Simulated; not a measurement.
# ZrB (Fm-3m): a series of runs

One crystal, ZrB, is run at these levels: LDA+U; tasks: relaxation of cell and atoms.

Everything below comes from runs of the program. Logs are shortened: lines on timing, memory, paths and dates and some standing lists are left out, and cuts for length are marked.

## (1) Starting point

It takes space group Fm-3m (No. 225, cubic). Conventional cell: a = 4.650 Å, b = 4.650 Å, c = 4.650 Å, α = 90.00°, β = 90.00°, γ = 90.00°. Zr (site symmetry m-3m) is surrounded by 6 B at 2.33 Å. Around B (site symmetry m-3m) lie 6 Zr at 2.33 Å.

## (2) Relaxation of cell and atoms, LDA+U

input.yaml

```yaml
crystal:
  lattice:
    - [0.0, 2.325, 2.325]
    - [2.325, 0.0, 2.325]
    - [2.325, 2.325, 0.0]
  atoms:
    - { symbol: Zr, position: [0.0, 0.0, 0.0] }
    - { symbol: B, position: [0.5, 0.5, 0.5] }
hamiltonian:
  xc: lda
  pseudopotentials: { kind: paw }
  hubbard: { sites: [{ species: Zr, l: d, u_eff: 4.0 }] }
kpoints:
  mp_grid: { grid: [10, 10, 10] }
scf:
  occupations: { method: fermi_dirac, width: 0.05 }
output:
  forces: true
  stress: true
  eigenvalues: true
relax:
  f_tol: 0.01
  max_steps: 40
  cell: { stress_tol: 0.05 }
```

Potentials or basis: built-in PAW.

Command:

```bash
> dft run input.yaml --threads 2 --pin off --max-ram 5632MiB --backend cpu --events-out ev --progress --plain --runs-dir out
```

The program printed:

```text
Warning: RAYON_NUM_THREADS=2 ignored (pool sized by the plan → 2); use --threads N
Zr: projections on atomic orbitals take those of the free atom [Ar 3d10] 4s2 4p6 4d2 5s2, of charge +0.00 (hamiltonian.pseudopotentials.projection_atoms); the dataset's partial waves leave at most 4.4e-6 of an orbital's norm unspanned inside its sphere
B: projections on atomic orbitals take those of the free atom [He] 2s2 2p1, of charge +0.00 (hamiltonian.pseudopotentials.projection_atoms); the dataset's partial waves leave at most 3.0e-9 of an orbital's norm unspanned inside its sphere
Engine: dft, aarch64-unknown-linux-gnu
Pseudopotentials: kind: paw
Pseudopotential: Zr, paw, valence charge 12, recommended cutoff 420 eV (normal), Zr.paw
Pseudopotential: B, paw, valence charge 3, recommended cutoff 420 eV (normal), B.paw
Functional definition: SPW92
  exchange = slater_x
  correlation = pw_c
Crystal: 2 atoms, lattice volume = 25.136 Å³
Basis set: ecut = 420 eV, 531 PW (Γ)
Bands: 12, of which v1, the nominal top of the filled ones, is band 8 counted from 1 (7 counted from 0)
Symmetry: 48 space group operations
Space group: Fm-3m (ITA 225), of the structure as read, at distance tolerance 2.9e-5 Å
k-points: 47 of 1000
Non-local potential: Zr, projectors of the file, l = 0: 3, l = 1: 2, l = 2: 2, l = 3: 2
Non-local potential: B, projectors of the file, l = 0: 2, l = 1: 2, l = 2: 1
PAW form: soft (Blöchl's): semilocal exchange-correlation on the pseudo side does not see the compensation charge
PAW frozen core: Zr, regenerated for the run's functional, and the local potential with it (the file was generated under x = pbe(κ = 0.804, μ = 0.2195149727645171), c = pbe(β = 0.06672455060314922))
PAW frozen core: B, regenerated for the run's functional, and the local potential with it (the file was generated under x = pbe(κ = 0.804, μ = 0.2195149727645171), c = pbe(β = 0.06672455060314922))
PAW one-centre angular grid: Zr, 590 points (default); XC on 64 Gauss nodes
PAW one-centre angular grid: B, 110 points (default); XC on 64 Gauss nodes
Initial density: superposition of atomic densities (chi_scale 0.1, normalization cell, long waves kept (reshape's long-wave potential 0.00 eV rms))
Initial wavefunctions: pseudopotential atomic-orbital guess
Functional: x = slater, c = lda
SCF iter   1: F=—  HF=-4224.454436 eV  |F-HF|=—  |Δ(HF+E_count)|=         —  Δρ=9.50e-2  dr2=3.49e0  ethr=3.10e-3  ⟨swp⟩=5.1  Hψ=2837  notcnv=0
preconditioner: auto → none  [metal: Δε(μ)=0.064 eV  Ē_g=18.747 eV  σ=0.050 eV  W_gap=0.30  n_scr=8 (ndim 8)  ℏωp=26.7 eV  f_vac=0.000  D(μ)=0.98/eV (n_scr^D=8)  sad-step TF]
SCF iter   2: F=—  HF=-4223.636140 eV  |F-HF|=—  |Δ(HF+E_count)|=   8.18e-1  Δρ=3.72e-2  dr2=4.83e-1  ethr=3.10e-3  ⟨swp⟩=2.0  Hψ=1292  notcnv=0  defer=6
SCF iter   3: F=—  HF=-4223.619889 eV  |F-HF|=—  |Δ(HF+E_count)|=   1.63e-2  Δρ=6.04e-3  dr2=4.79e-3  ethr=3.10e-3  ⟨swp⟩=2.1  Hψ=930  notcnv=0  defer=6
SCF iter   4: F=—  HF=-4223.634404 eV  |F-HF|=—  |Δ(HF+E_count)|=   1.45e-2  Δρ=1.47e-3  dr2=5.41e-4  ethr=3.20e-5  ⟨swp⟩=2.1  Hψ=1180  notcnv=0  defer=7
SCF iter   5: F=—  HF=-4223.634179 eV  |F-HF|=—  |Δ(HF+E_count)|=   2.26e-4  Δρ=1.51e-4  dr2=5.95e-6  ethr=3.60e-6  ⟨swp⟩=2.1  Hψ=916  notcnv=0  defer=7
SCF iter   6: F=—  HF=-4223.634185 eV  |F-HF|=—  |Δ(HF+E_count)|=   6.48e-6  Δρ=5.33e-5  dr2=8.90e-7  ethr=3.97e-8  ⟨swp⟩=2.2  Hψ=771  notcnv=0  defer=6
SCF iter   7: F=-4223.634186 eV  HF=-4223.634186 eV  |F-HF|=9.23e-9  |Δ(HF+E_count)|=   4.36e-7  Δρ=1.19e-5  dr2=4.24e-8  ethr=6.67e-10  ⟨swp⟩=3.7  Hψ=2224  notcnv=0
the search or the solves at the SCF's close seem to have found levels that the self-consistency loop had missed (the run counts 1). By its estimate they hold under 1e-12 electrons; where the run keeps them, the occupations were computed again with them
SCF 1 converged in 7 iterations: F = -4223.634186 eV  dr2 = 4.24e-8
relax step   1: F+E_penalty+E_count = -4223.63418556 eV  Δ(F+E_penalty+E_count) = +0.000e0 eV  max|allowed force component| = 2.777e-30 eV/Å  Δτ_max = 0.0000 Å  P = +31.995 GPa  Ω = 25.136 Å³  (7 SCF iters, dr2 threshold 1.00e-7 eV, accepted)
Crystal: 2 atoms, lattice volume = 28.994 Å³
Basis set: ecut = 420 eV, 537 PW (Γ)
Initial density: handed on by an earlier stage of this run
Initial wavefunctions: those handed on with the density
iter 1 solved again at ethr=6.85e-4 eV; its pass at ethr=3.10e-3 eV (dr2=1.03e-1 eV) is discarded
SCF iter   1: F=—  HF=-4224.009236 eV  |F-HF|=—  |Δ(HF+E_count)|=         —  Δρ=1.53e-2  dr2=1.04e-1  ethr=6.85e-4  ⟨swp⟩=1.0  Hψ=4001  notcnv=0
preconditioner: auto → none  [metal: Δε(μ)=0.109 eV  Ē_g=7.213 eV  σ=0.050 eV  W_gap=0.45  n_scr=8 (ndim 8)  ℏωp=18.2 eV  f_vac=0.000  D(μ)=0.96/eV (n_scr^D=8)]
SCF iter   2: F=—  HF=-4223.983641 eV  |F-HF|=—  |Δ(HF+E_count)|=   2.56e-2  Δρ=5.57e-3  dr2=1.37e-2  ethr=6.85e-4  ⟨swp⟩=2.0  Hψ=940  notcnv=0
SCF iter   3: F=—  HF=-4223.981610 eV  |F-HF|=—  |Δ(HF+E_count)|=   2.03e-3  Δρ=1.54e-3  dr2=4.30e-4  ethr=9.13e-5  ⟨swp⟩=2.0  Hψ=950  notcnv=0  defer=2
SCF iter   4: F=—  HF=-4223.982949 eV  |F-HF|=—  |Δ(HF+E_count)|=   1.34e-3  Δρ=3.97e-4  dr2=4.41e-5  ethr=2.87e-6  ⟨swp⟩=2.0  Hψ=878  notcnv=0  defer=2
SCF iter   5: F=—  HF=-4223.982984 eV  |F-HF|=—  |Δ(HF+E_count)|=   3.52e-5  Δρ=9.57e-5  dr2=1.80e-6  ethr=2.94e-7  ⟨swp⟩=2.3  Hψ=796  notcnv=0  defer=2
SCF iter   6: F=—  HF=-4223.982984 eV  |F-HF|=—  |Δ(HF+E_count)|=   2.92e-7  Δρ=3.58e-5  dr2=3.68e-7  ethr=1.33e-9  ⟨swp⟩=5.8  Hψ=2681  notcnv=0
SCF iter   7: F=-4223.982984 eV  HF=-4223.982984 eV  |F-HF|=1.65e-8  |Δ(HF+E_count)|=   1.23e-7  Δρ=9.16e-6  dr2=2.32e-8  ethr=1.33e-9  ⟨swp⟩=5.0  Hψ=2311  notcnv=0
SCF 2 converged in 7 iterations: F = -4223.982984 eV  dr2 = 2.32e-8
[... 23 lines left out ...]
SCF iter   2: F=—  HF=-4223.987585 eV  |F-HF|=—  |Δ(HF+E_count)|=   5.61e-6  Δρ=1.53e-4  dr2=8.08e-7  ethr=2.21e-8  ⟨swp⟩=2.0  Hψ=703  notcnv=0
SCF iter   3: F=—  HF=-4223.987587 eV  |F-HF|=—  |Δ(HF+E_count)|=   2.56e-6  Δρ=5.40e-5  dr2=1.66e-7  ethr=5.39e-9  ⟨swp⟩=2.3  Hψ=729  notcnv=0
SCF iter   4: F=—  HF=-4223.987587 eV  |F-HF|=—  |Δ(HF+E_count)|=   2.33e-7  Δρ=2.20e-6  dr2=6.09e-10  ethr=1.11e-9  ⟨swp⟩=2.0  Hψ=712  notcnv=0
SCF iter   5: F=—  HF=-4223.987587 eV  |F-HF|=—  |Δ(HF+E_count)|=  2.56e-10  Δρ=4.46e-7  dr2=2.78e-11  ethr=4.06e-12  ⟨swp⟩=2.2  Hψ=805  notcnv=0
SCF iter   6: F=-4223.987587 eV  HF=-4223.987587 eV  |F-HF|=9.09e-13  |Δ(HF+E_count)|=  2.36e-11  Δρ=7.96e-8  dr2=9.88e-13  ethr=1.00e-12  ⟨swp⟩=5.0  Hψ=2006  notcnv=0
SCF 5 converged in 6 iterations: F = -4223.987587 eV  dr2 = 9.88e-13
relax step   5: F+E_penalty+E_count = -4223.98758730 eV  Δ(F+E_penalty+E_count) = -4.491e-3 eV  max|allowed force component| = 3.780e-31 eV/Å  Δτ_max = 0.0000 Å  P = +0.177 GPa  Ω = 29.092 Å³  stress off target by 1.77e-1 GPa  SCF on the basis re-selected at this cell (its energy is not comparable with the rows above)  (6 SCF iters)
basis re-selected at this cell: Δ(F+E_penalty+E_count) = -4.491e-3 eV, ΔP = +0.176 GPa vs the last step (what re-selecting the basis moved, of the pressure what is left beyond the Pulay correction that the steps carried, after the strain that the cell walked since its last selection, with what the two solves' SCF thresholds leave and, on support functions, any second-order correction that the steps lacked; it is no measure of the basis error at this ecutwfc). This SCF's stress stands 1.77e-1 GPa from its target on what of the cell is left free (relax.cell.stress_tol is 5.00e-2 GPa) and its largest allowed force component is 3.78e-31 eV/Å (relax.f_tol is 1.00e-2 eV/Å): not within both, so this SCF does not close the relaxation
Crystal: 2 atoms, lattice volume = 29.123 Å³
iter 1 solved again at ethr=4.06e-8 eV; its pass at ethr=3.10e-3 eV (dr2=6.09e-6 eV) is discarded
SCF iter   1: F=—  HF=-4223.987587 eV  |F-HF|=—  |Δ(HF+E_count)|=         —  Δρ=1.07e-4  dr2=5.11e-6  ethr=4.06e-8  ⟨swp⟩=1.2  Hψ=3354  notcnv=0
preconditioner: auto → none  [metal: Δε(μ)=0.094 eV  Ē_g=7.284 eV  σ=0.050 eV  W_gap=0.40  n_scr=8 (ndim 8)  ℏωp=18.2 eV  f_vac=0.000  D(μ)=0.82/eV (n_scr^D=8)]
SCF iter   2: F=—  HF=-4223.987586 eV  |F-HF|=—  |Δ(HF+E_count)|=   1.21e-6  Δρ=4.02e-5  dr2=7.31e-7  ethr=3.41e-8  ⟨swp⟩=2.0  Hψ=716  notcnv=0
SCF iter   3: F=—  HF=-4223.987586 eV  |F-HF|=—  |Δ(HF+E_count)|=   1.04e-7  Δρ=1.05e-5  dr2=1.71e-8  ethr=5.20e-10  ⟨swp⟩=3.0  Hψ=1973  notcnv=0
SCF iter   4: F=-4223.987586 eV  HF=-4223.987586 eV  |F-HF|=1.04e-9  |Δ(HF+E_count)|=   7.46e-8  Δρ=2.71e-6  dr2=2.88e-9  ethr=1.14e-10  ⟨swp⟩=3.1  Hψ=1438  notcnv=0
SCF 6 converged in 4 iterations: F = -4223.987586 eV  dr2 = 2.88e-9
relax step   6: F+E_penalty+E_count = -4223.98758615 eV  Δ(F+E_penalty+E_count) = +1.153e-6 eV  max|allowed force component| = 8.875e-31 eV/Å  Δτ_max = 0.0000 Å  P = +0.001 GPa  Ω = 29.123 Å³  energy of the carried Pulay correction = -1.848e-5 eV  (4 SCF iters, dr2 threshold 7.80e-8 eV, accepted)
iter 1 solved again at ethr=5.01e-8 eV; its pass at ethr=3.10e-3 eV (dr2=7.52e-6 eV) is discarded
SCF iter   1: F=—  HF=-4223.987626 eV  |F-HF|=—  |Δ(HF+E_count)|=         —  Δρ=4.56e-6  dr2=3.26e-9  ethr=5.01e-8  ⟨swp⟩=3.3  Hψ=4515  notcnv=0
preconditioner: auto → none  [metal: Δε(μ)=0.093 eV  Ē_g=7.285 eV  σ=0.050 eV  W_gap=0.40  n_scr=8 (ndim 8)  ℏωp=18.2 eV  f_vac=0.000  D(μ)=0.82/eV (n_scr^D=8)]
SCF iter   2: F=—  HF=-4223.987626 eV  |F-HF|=—  |Δ(HF+E_count)|=   3.22e-7  Δρ=2.10e-6  dr2=1.98e-10  ethr=2.17e-11  ⟨swp⟩=2.0  Hψ=852  notcnv=0
SCF iter   3: F=—  HF=-4223.987626 eV  |F-HF|=—  |Δ(HF+E_count)|=   1.12e-9  Δρ=8.34e-7  dr2=1.68e-10  ethr=1.00e-12  ⟨swp⟩=6.4  Hψ=2538  notcnv=0
SCF iter   4: F=-4223.987626 eV  HF=-4223.987626 eV  |F-HF|=5.46e-12  |Δ(HF+E_count)|=  1.67e-10  Δρ=2.34e-7  dr2=1.51e-11  ethr=1.00e-12  ⟨swp⟩=4.0  Hψ=2488  notcnv=0
SCF 7 converged in 4 iterations: F = -4223.987626 eV  dr2 = 1.51e-11
relax step   7: F+E_penalty+E_count = -4223.98762582 eV  Δ(F+E_penalty+E_count) = -3.968e-5 eV  max|allowed force component| = 9.203e-31 eV/Å  Δτ_max = 0.0000 Å  P = +0.002 GPa  Ω = 29.123 Å³  stress off target by 1.90e-3 GPa  SCF on the basis re-selected at this cell (its energy is not comparable with the rows above)  (4 SCF iters)
basis re-selected at this cell: Δ(F+E_penalty+E_count) = -3.968e-5 eV, ΔP = +0.001 GPa vs the last step (what re-selecting the basis moved, of the pressure what is left beyond the Pulay correction that the steps carried, after the strain that the cell walked since its last selection, with what the two solves' SCF thresholds leave and, on support functions, any second-order correction that the steps lacked; it is no measure of the basis error at this ecutwfc). This SCF's stress stands 1.90e-3 GPa from its target on what of the cell is left free (relax.cell.stress_tol is 5.00e-2 GPa) and its largest allowed force component is 9.20e-31 eV/Å (relax.f_tol is 1.00e-2 eV/Å): within both
SCF converged after 4 iterations
Free energy (F): -4223.987626 eV
Harris-Foulkes:  -4223.987626 eV  (|F-HF|=5.46e-12)
Internal energy: -4223.980062 eV  (E = F + TS)
E sigma→0 (E₀):  -4223.983844 eV
Entropy (-TS):   -0.007564 eV (-3.782 meV/atom)
Fermi energy:    12.571939 eV
--- Per-component energies (eV) ---
  E_band       = -82.105498
  E_kinetic    = 380.581187
  E_local      = -636.015925  (includes V_loc(G=0)·N_el)
  E_nonlocal   = 95.514759
  E_hartree    = 195.313497
  E_xc         = -192.659224
  E_vxc        = -228.896280  (∫ρ·V_xc dr)
  E_hubbard    = 3.861158  (on-site DFT+U / exact-exchange correction)
  E_vhub       = 2.135529  (the Hubbard potential's part of the band-sum identity)
  E_paw        = -2921.199035  (= ΣΔE_a)
  E_vpaw       = -86.051698  (= ΣTr[D̂ρ^β])
  E_aug_tail   = 0.000020  (compensation charges beyond the density's cutoff)
  E_ewald      = -1149.792736
  E_core_change = 0.416235  (= ΣΔE_core)
  E_smearing   = -0.007564  (= −TS)
  E_closure    = -0.000000  (closes the sum)
  Σ components = -4223.987626   (vs F -4223.987626, Δ=0.00e0)
--- Forces (eV/Å), atoms counted from 1 ---
  atom   1  Zr    -0.00000000    -0.00000000    -0.00000000
  atom   2  B      0.00000000    -0.00000000    -0.00000000
  max |Σ_I F_I| component: 1.05e-30 eV/Å
--- Stress (GPa, compression-positive) ---
        0.001899       0.000000      -0.000000
       -0.000000       0.001899      -0.000000
       -0.000000      -0.000000       0.001899
  P = ⅓ Tr σ = 0.0019 GPa (0.019 kbar)
--- Band table (eV; the first three rows and the last of 47) ---
  k-point 0: bands = ["-35.5390", "-13.3838", "-13.3838", "-13.3838", "4.2521", "14.8105", "14.8105", "14.8105", "15.5416", "15.5416", "15.8501", "15.8501"]
  k-point 1: bands = ["-35.5331", "-13.4386", "-13.3894", "-13.3894", "4.4796", "13.9561", "14.0978", "14.0978", "15.1224", "15.1224", "16.3054", "17.4241"]
  k-point 2: bands = ["-35.5161", "-13.5800", "-13.4040", "-13.4040", "5.1272", "12.5859", "12.9157", "12.9157", "15.6670", "15.6670", "16.7596", "19.3305"]
  k-point 46: bands = ["-35.4572", "-13.7745", "-13.6805", "-13.5808", "7.1631", "11.5196", "11.6792", "11.6870", "16.4750", "17.8253", "18.7817", "18.9579"]
Occupation matrices written to <dir>
--- Relaxed structure (5 steps of the walk, 5 accepted, 2 SCFs on fresh bases) ---
  F+E_penalty+E_count = -4223.98762582 eV   max|allowed force component| = 9.203e-31 eV/Å   (the final SCF, on the basis selected at the relaxed cell)
  cell:  # Å, volume = 29.1231 Å³
    - [-3.413899262040045e-33, 2.441945909411361, 2.4419459094113614]
    - [2.4419459094113614, -4.4584505287836415e-33, 2.4419459094113614]
    - [2.4419459094113614, 2.441945909411361, 4.9679877320731994e-33]
  atoms:
    - { symbol: Zr, position: [2.2434667810962297e-35, -1.812030861654804e-35, -2.502328332761228e-35] }
    - { symbol: B, position: [0.5, 0.5, 0.5] }
```

Wall time 5.2 s (2 threads of Arm Neoverse V2, shared host); peak memory 0.3 GiB.

Results:

* Free energy: -4223.9876 eV
* Relaxed volume: 14.56 Å³/atom
* Relaxed cell: a = 3.453 Å, b = 3.453 Å, c = 3.453 Å, α = 60.00°, β = 60.00°, γ = 60.00°
* Space group after relaxing (to 0.05 Å): Fm-3m (No. 225)
* Energy gained by relaxing: 176.7 meV/atom
* Ionic steps: 7
* Pressure after relaxing: 0.0 GPa
* Band gap on the k mesh: none (metal or under the smearing width)

The path:
| step | energy change (eV) | largest force (eV/Å) | volume (Å³) |
| --- | --- | --- | --- |
| 1 | 0.0000 | 0.0000 | 25.14 |
| 2 | -0.3488 | 0.0000 | 28.99 |
| 3 | -0.3489 | 0.0000 | 29.07 |
| 4 | -0.3489 | 0.0000 | 29.09 |
| 5 | -0.3534 | 0.0000 | 29.09 |
| 6 | -0.3534 | 0.0000 | 29.12 |
| 7 | -0.3534 | 0.0000 | 29.12 |

Final structure:
```
CELL_PARAMETERS angstrom
0.00000 2.44195 2.44195
2.44195 0.00000 2.44195
2.44195 2.44195 0.00000
ATOMIC_POSITIONS crystal
Zr 0.00000 0.00000 0.00000
B 0.50000 0.50000 0.50000
```

Eigenvalues of the final occupation matrices:
| site | spin | trace | eigenvalues |
| --- | --- | --- | --- |
| site 1 | 1 | 1.40 | 0.21 0.21 0.21 0.39 0.39 |

Caveat: the volume moved by over 15 %; the plane-wave basis is chosen anew once the cell has moved, so the energies of steps on either side of that aren't comparable; U without spin polarisation on a metal has little footing; the PAW data sets come from PBE, with cores solved anew for the run's functional, which leaves a small shift of forces and pressure; the U is typed as a test and isn't derived for this compound.

[end of part 1 of 2]
